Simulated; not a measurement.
An input (plane waves, PAW) for BeS that has something wrong with it:

```yaml
crystal:
  lattice:
    - [0.0, 2.4380427922, 2.4380427922]
    - [2.4380427922, 0.0, 2.4380427922]
    - [2.4380427922, 2.4380427922, 0.0]
  atoms:
    - { symbol: Be, position: [0.0, 0.0, 0.0] }
    - { symbol: S, position: [0.75, 0.75, 0.75] }
basis:
  ecutwfc: 420
  ecutrho_ratio: 4
kpoints:
  mp_grid: { grid: [12, 12, 12] }
hamiltonian:
  xc: pbe
scf:
  occupations: { method: gaussian, width: 0.05 }
  max_iter: 2
output:
  forces: true
  stress: true
```

Launched as:
```sh
dft run input.yaml --threads 2 --pin off --max-ram 2662MiB --backend cpu --events-out ev --progress --plain --runs-dir out
```

Q: What is wrong with it?

A: Too few SCF iterations. Against the sound input: scf.max_iter: 2.

What the program printed:

SCF trace (energy estimate counted from the last row):
```
iteration   ΔE (eV)  density residual (eV)
        1  -3.0e-04                1.01e-4
        2     0.000                1.32e-5
```

```
Error: did not converge after 2 iterations: dr2 = 1.32e-5 (threshold 1.00e-7), under the density mixer `msr1`, which `scf.mixing.algorithm: auto` chose by the deck's other keys (type `scf.mixing.algorithm: msr1` to keep it); raise `scf.max_iter`, which need not help a stalled SCF, or adjust the mixing (`scf.mixing`) or, under a smearing, its width (`scf.occupations.width`, in either direction: another width is another result); this SCF holds its density and magnetisation to the symmetry operations that it keeps, and cannot end on a state that breaks one of them: if the state sought breaks one, re-run with `crystal.symmetry.detect: false`, without `crystal.symmetry.time_reversal: true`, on a non-collinear deck whose state breaks time reversal, with `crystal.symmetry.time_reversal: false` beside it (there exact exchange or a DFT+U term alone can polarise the run; a magnetic state wants starting …
```

The run ended without convergence. Cost: 0.51 s on 2 threads of Arm Neoverse V2, on a shared host, peak memory 0.25 GiB. The run before the change (PBE, 420 eV, 12×12×12 mesh) gave:

```tsv
run	P (GPa)	gap on the mesh (eV)	cell moment (μB)	largest force component (eV/Å)
sound	0.0	3.15	–	0.000
```

The chain of runs began from a cell as deposited in COD, expanded in volume. Of that entry: the entry's cell lengths or inner coordinates differ somewhat from later room-temperature determinations.

Of that run: Kohn–Sham gaps of semilocal functionals lie under measured ones, often by a third or more.
